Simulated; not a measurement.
**CdBr2 under changes of volume**

One of the cells (28.030 Å³/atom); the others are scaled copies at fixed shape and fractional positions:

```
Cd Br
1.0
     1.97500    1.14027    6.22333
    -1.97500    1.14027    6.22333
     0.00000   -2.28053    6.22333
Cd Br
1 2
Direct
  0.00000 0.00000 0.00000
  0.75000 0.75000 0.75000
  0.25000 0.25000 0.25000
```

* Program: an electronic-structure code
* Functional: PBE
* Potentials or basis: built-in PAW
* Cutoff: 420 eV (not typed: the program's choice for these potentials)
* k mesh: 8 × 8 × 8
* Occupations: fermi-dirac, width 0.05 eV
* Spin: no spin polarisation

```csv
volume (Å³/atom),energy over the lowest point (meV/atom),pressure (GPa),gap on the mesh (eV),largest force (eV/Å)
26.348,75.30,7.2,3.09,0.679
26.909,52.62,5.8,3.02,0.516
27.470,34.59,4.5,2.95,0.366
28.030,?,?,?,?
28.591,10.59,2.4,2.82,0.102
29.151,3.79,1.5,2.76,0.015
29.712,0.00,0.7,2.70,0.122
```

Q: What does the run at 28.030 Å³/atom give?

A: Energy over the lowest point 20.72 meV/atom; pressure 3.4 GPa; gap on the mesh 2.88 eV; largest force 0.228 eV/Å.

Worked out: A Birch-Murnaghan fit of order 3 (a polynomial in V^(-2/3)) to the other rows has its minimum at 30.24 Å³/atom, just outside them, with B0 = V·E''(V) = 38 GPa and B' = 4.8 at fixed shape and positions, which overstates the stiffness. It gives 20.74 meV/atom at 28.030 Å³/atom, against the run's 20.72, and -dE/dV = 3.4 GPa, against 3.4. A straight line through the other rows of the gap, of slope -3.25 eV per unit of ln V, gives 2.89 eV, against the run's 2.88.

Energies are extrapolated to zero smearing.

Caveats: the cell's inner coordinates are idealised or old, which leaves forces on the atoms.

A mesh can miss the band edges. Spin-orbit coupling on Br, Cd is left out.

Time and hardware: 7 timed runs behind this (PBE single point; inputs of 3 atoms) took 3.1 to 4.5 s of wall time each (median 3.2 s), on 2 threads of Arm Neoverse V1. Launch command: `dft run input.yaml --threads 2 --pin off --max-ram 5120MiB --backend cpu --events-out ev --progress --plain --runs-dir out`. The hosts were shared, and the program was a development build.
